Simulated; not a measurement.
Runs of the program on I. It takes space group I4/mmm (No. 139, tetragonal). Conventional cell: a = 3.235 Å, b = 3.235 Å, c = 8.530 Å, α = 90.00°, β = 90.00°, γ = 90.00°. Around I (site symmetry 4/mmm) lie 4 I at 3.23 Å.

```csv
level,cutoff (eV),gap on the mesh (eV),pressure (GPa),relaxed volume (Å³/atom)
BLYP,420,none,0.0,74.83
RPBE,420,none,0.0,(b)
PBEsol,420,none,0.0,37.46
r2SCAN,500,none,0.0,40.65
revPBE,420,none,0.0,(a)
LDA,420,none,0.0,35.21
```

Alike in all rows: task relaxation of cell and atoms; potentials or basis built-in PAW; no spin polarisation; cell relaxed; k mesh 11 × 11 × 11; smearing fermi-dirac 0.05 eV.

Question: Estimate the missing entries.

Answer: (a) 64.08; (b) 61.15.

Caveats: the plane-wave basis is chosen anew once the cell has moved, so the energies of steps on either side of that aren't comparable; an odd number of electrons without spin polarisation forces a metal; a magnetic or distorted state may lie lower; the PAW data sets come from PBE, with cores solved anew for the run's functional, which leaves a small shift of forces and pressure; the volume moved by over 15 % (some runs).

A k mesh can miss the band edges, and the runs leave out spin-orbit coupling on I.

A gap of «none» marks a metal or a gap under the smearing width.

Runs at the PBE level aren't shown here.

Wall-clock times: LDA cell relaxation, 16 s; PBEsol cell relaxation, 16 s; r2SCAN cell relaxation, 45 s; revPBE cell relaxation, 53 s; RPBE cell relaxation, 54 s; BLYP cell relaxation, 80 s. They ran on 2 threads of Arm Neoverse V1. The times give a sense of scale, and aren't a controlled comparison. The hosts were shared with other jobs. The program was a development build.
